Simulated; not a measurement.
Crystal: TiCo3.

```xyz
4
Lattice="3.5710 0.0000 0.0000 0.0000 3.5710 0.0000 0.0000 0.0000 3.5710" Properties=species:S:1:pos:R:3 pbc="T T T"
Co    1.7855    1.7855    0.0000
Co    1.7855    0.0000    1.7855
Co    0.0000    1.7855    1.7855
Ti    0.0000    0.0000    0.0000
```

Below is the output of the program for this cell. Logs are shortened: lines on timing, memory, paths and dates and some standing lists are left out, and cuts for length are marked.

```text
Warning: RAYON_NUM_THREADS=2 ignored (pool sized by the plan → 2); use --threads N
Engine: dft, aarch64-unknown-linux-gnu
Pseudopotentials: kind: paw
Pseudopotential: Co, paw, valence charge 17, recommended cutoff 420 eV (normal), Co.paw
Pseudopotential: Ti, paw, valence charge 12, recommended cutoff 420 eV (normal), Ti.paw
Functional definition: PBE
  parameter kappa = 0.804
  parameter beta = 0.06672455060314922
  exchange = pbe_x(kappa = kappa, mu = beta*pi^2/3)
  correlation = pbe_c(beta = beta)
Crystal: 4 atoms, lattice volume = 45.538 Å³
Basis set: ecut = 420 eV, 895 PW (Γ), exchange–correlation on 48×48×48 points (8 copies of the dense FFT grid, shifted against one another)
Bands: 40, of which v1, the nominal top of the filled ones, is band 32 counted from 1 (31 counted from 0)
Symmetry: 8 space group operations
Space group: Pmmm (ITA 47), of the structure as read, at distance tolerance 3.6e-5 Å
Magnetic group: BNS 47.249 (UNI 347), of the structure as read, at distance tolerance 3.6e-5 Å
k-points: 125 of 512
Non-local potential: Co, projectors of the file, l = 0: 3, l = 1: 2, l = 2: 3, l = 3: 1
Non-local potential: Ti, projectors of the file, l = 0: 3, l = 1: 2, l = 2: 3, l = 3: 1
PAW form: soft (Blöchl's): semilocal exchange-correlation on the pseudo side does not see the compensation charge
PAW one-centre angular grid: Co, 590 points (default); XC on 64 Gauss nodes
PAW one-centre angular grid: Ti, 590 points (default); XC on 64 Gauss nodes
Initial density: superposition of atomic densities (chi_scale 0.1, normalization cell)
Starting moments: Σ|m| = 2.72 μB on 4 of 4 sites
Initial wavefunctions: pseudopotential atomic-orbital guess
Functional: x = pbe(κ = 0.804, μ = 0.2195149727645171), c = pbe(β = 0.06672455060314922)
[... 51 lines left out ...]
Harris-Foulkes:  -17879.155921 eV  (|F-HF|=1.26e-9)
Internal energy: -17879.115667 eV  (E = F + TS)
E sigma→0 (E₀):  -17879.135794 eV
Entropy (-TS):   -0.040253 eV (-10.063 meV/atom)
Fermi energy:    18.436426 eV
--- Per-component energies (eV) ---
  E_band       = -830.003869
  E_kinetic    = 1644.973593
  E_local      = -9463.280218  (includes V_loc(G=0)·N_el)
  E_nonlocal   = 1367.295102
  E_hartree    = 4001.704394
  E_xc         = -578.205895
  E_vxc        = -742.535346  (∫ρ·V_xc dr)
  E_paw        = -5594.041382  (= ΣΔE_a)
  E_vpaw       = -1639.864605  (= ΣTr[D̂ρ^β])
  E_aug_tail   = 0.000338  (compensation charges beyond the density's cutoff)
  E_ewald      = -9257.561599
  E_smearing   = -0.040253  (= −TS)
  E_closure    = -0.000000  (closes the sum)
  Σ components = -17879.155921   (vs F -17879.155921, Δ=0.00e0)
--- Forces (eV/Å), atoms counted from 1 ---
  atom   1  Co    -0.00000000     0.00000000     0.00000000
  atom   2  Co    -0.00000000     0.00000000     0.00000000
  atom   3  Co    -0.00000000     0.00000000     0.00000000
  atom   4  Ti     0.00000000     0.00000000     0.00000000
  max |Σ_I F_I| component: 6.31e-29 eV/Å
--- Stress (GPa, compression-positive) ---
        5.657267       0.000000       0.000000
        0.000000       5.657217       0.000000
        0.000000       0.000000       5.657299
  P = ⅓ Tr σ = 5.6573 GPa (56.573 kbar)
--- Band table (eV; the first three rows and the last of 250) ---
  k-point 0 ↑: bands = ["-75.7129", "-75.6660", "-75.6659", "-39.0889", "-39.0889", "-39.0889", "-38.9866", "-38.9866", "-38.9866", "-38.8823", "-38.8823", "-38.8823", "-38.1858", "-14.4671", "-14.4671", "-14.4671", "10.1950", "14.2052", "14.2052", "14.7947", "15.1414", "15.1414", "15.1414", "17.4656", "17.4656", "17.4656", "18.8562", "18.8562", "19.4826", "19.6233", "19.6233", "19.6233", "21.1199", "21.1199", "21.5462", "21.5462", "21.5462", "21.8376", "21.8376", "21.8376"]
  k-point 1 ↑: bands = ["-75.7113", "-75.6675", "-75.6660", "-39.0853", "-39.0846", "-39.0846", "-38.9878", "-38.9878", "-38.9870", "-38.8916", "-38.8853", "-38.8853", "-38.1800", "-14.4771", "-14.4676", "-14.4675", "10.4067", "14.2833", "14.3386", "14.8744", "15.2209", "15.2311", "15.2311", "17.3690", "17.5277", "17.5277", "18.7652", "18.8728", "19.1762", "19.1762", "19.3922", "19.6236", "20.4344", "20.9209", "20.9209", "21.0249", "21.4621", "21.8240", "22.8918", "22.8918"]
  k-point 2 ↑: bands = ["-75.7068", "-75.6719", "-75.6660", "-39.0750", "-39.0730", "-39.0730", "-38.9918", "-38.9918", "-38.9879", "-38.9154", "-38.8928", "-38.8928", "-38.1663", "-14.5014", "-14.4687", "-14.4687", "11.0200", "14.3580", "14.7012", "15.1215", "15.4505", "15.4994", "15.4994", "17.0975", "17.6753", "17.6753", "18.3252", "18.3252", "18.5051", "18.8918", "19.1262", "19.1387", "19.6241", "20.3494", "20.3494", "20.8036", "21.1905", "21.7927", "24.3657", "24.3657"]
  k-point 124 ↓: bands = ["-76.9399", "-76.9399", "-76.9399", "-40.4573", "-40.2562", "-40.2562", "-40.2562", "-40.2206", "-40.2206", "-40.0930", "-40.0930", "-40.0930", "-37.8390", "-14.1667", "-14.1667", "-14.1667", "13.7724", "13.7724", "13.7724", "14.5291", "16.1582", "16.1582", "16.1582", "16.5262", "16.5262", "16.5262", "17.0601", "17.0601", "18.1502", "18.2178", "18.2178", "18.2178", "19.1267", "19.1267", "19.1267", "20.2699", "20.2699", "20.2699", "21.5643", "21.5643"]
```

What input gives this log?

Single point with PBE, collinear spin, random start. The files as run (others can give the same):

input.yaml
```yaml
crystal:
  lattice:
    - [3.571, 0.0, 0.0]
    - [0.0, 3.571, 0.0]
    - [0.0, 0.0, 3.571]
  atoms:
    - { symbol: Co, position: [0.5, 0.5, 0.0], spin: -0.6 }
    - { symbol: Co, position: [0.5, 0.0, 0.5], spin: 0.59 }
    - { symbol: Co, position: [0.0, 0.5, 0.5], spin: -0.83 }
    - { symbol: Ti, position: [0.0, 0.0, 0.0], spin: -0.7 }
hamiltonian:
  xc: pbe
  pseudopotentials: { kind: paw }
magnetization:
  spin_polarized: true
kpoints:
  mp_grid: { grid: [8, 8, 8] }
scf:
  occupations: { method: fermi_dirac, width: 0.05 }
output:
  forces: true
  stress: true
  eigenvalues: true
  write_density: true
  write_potential: true
  elf: true
  volumetric_format: npy
```

Potentials or basis: built-in PAW.
Launch:
```console
$ dft run input.yaml --threads 2 --pin off --max-ram 5632MiB --backend cpu --events-out ev --progress --plain --runs-dir out
```

Caveat: the starting moments weren't kept.

The PBE single point behind this (4 atoms in its input) took 1.9 min of wall time on 2 threads of Arm Neoverse V2, with a peak memory of 1.6 GiB. The host was shared, so the time is rough. The program was a development build.
